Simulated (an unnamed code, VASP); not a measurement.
# TiO in VASP and in the unnamed code

The input INCAR:

```
ALGO     = Normal         # electronic algorithm
EDIFF    = 1E-6           # SCF threshold, eV
EDIFFG   = -0.01          # ionic threshold
ENCUT    = 600            # plane-wave cutoff, eV
GGA      = PS             # functional
IBRION   = 2              # ionic algorithm
ISIF     = 3              # what is computed and relaxed
ISMEAR   = 0              # smearing method
LASPH    = True           # aspherical terms in the spheres
LCHARG   = False          # write CHGCAR
LREAL    = False          # projectors in reciprocal space
LWAVE    = False          # write WAVECAR
NELM     = 60             # most SCF steps
NSW      = 80             # ionic steps
PREC     = Accurate       # precision mode
SIGMA    = 0.1            # smearing width, eV
```

Contents of KPOINTS:

```
k-points
0
Gamma
  18 18 14
```

Contents of POSCAR:

```
TiO
1.0
    3.0309987015      0.0000000000      0.0000000000
   -1.5154993507      2.6249218743      0.0000000000
    0.0000000000      0.0000000000      3.2377000000
Ti O
1 1
Direct
    0.6666666667      0.3333333333      0.0000000000
    0.0000000000      0.0000000000      0.5000000000
```

Input for the unnamed code:

```yaml
crystal:
  lattice:
    - [3.0309987015, 0.0, 0.0]
    - [-1.5154993507, 2.6249218743, 0.0]
    - [0.0, 0.0, 3.2377]
  atoms:
    - { symbol: Ti, position: [0.6666666667, 0.3333333333, 0.0] }
    - { symbol: O, position: [0.0, 0.0, 0.5] }
basis:
  ecutwfc: 420
kpoints:
  mp_grid: { grid: [18, 18, 14] }
hamiltonian:
  xc: pbesol
scf:
  occupations: { method: gaussian, width: 0.1 }
output:
  forces: true
  stress: true
  eigenvalues: true
relax:
  adjacent_minimum: "off"
  f_tol: 0.01
  max_steps: 60
  cell: { stress_tol: 0.05 }
```

Alike in both runs: task relaxation of cell and atoms; functional PBEsol; k mesh 18 × 18 × 14; occupations gaussian, width 0.1 eV; no spin polarisation.

```csv
,VASP,unnamed code
version,VASP 6.6.1,unnamed code
potentials or method,"VASP PAW PBE potentials, release 64 (Ti_sv, O)","scalar-relativistic, plane waves, PAW"
plane-wave cutoff (eV),600,420
valence electrons in the cell,18,18
```

VASP gave:

| Quantity | Value |
| --- | --- |
| gap on the k mesh at the Fermi level, each at its own relaxed structure (eV) | none |
| relaxed volume (Å³/atom) | 9.43 |
| relaxed cell length with the largest relative difference (Å) | 2.797 |
| energy change over the relaxation (meV/atom) | -618 |

Problem. Which values does the unnamed code return?

Solution. gap on the k mesh at the Fermi level, each at its own relaxed structure (eV): none; relaxed volume (Å³/atom): 9.41; relaxed cell length with the largest relative difference (Å): 2.794; energy change over the relaxation (meV/atom): -624.

A gap of «none» marks a metal or a gap that the smearing closes.

Caveats: the volume moved by over 15 % (VASP); the PAW data sets were made with another functional, which shifts forces and pressure a little (VASP); semilocal functionals often make such compounds metallic where correlation or magnetic order opens a gap, which also shifts bond lengths.

Cost of the runs:

- unnamed code: 110 s of wall time on 1 thread of an Arm Neoverse V1, started by `dft run input.yaml --threads 1 --pin off --max-ram 2560MiB --backend cpu --events-out ev --progress --plain --runs-dir out`.

Each run was timed once on a host shared with other jobs, which can slow it. The unnamed code's time covers its whole relaxation, of 10 steps. The unnamed code was a development build.
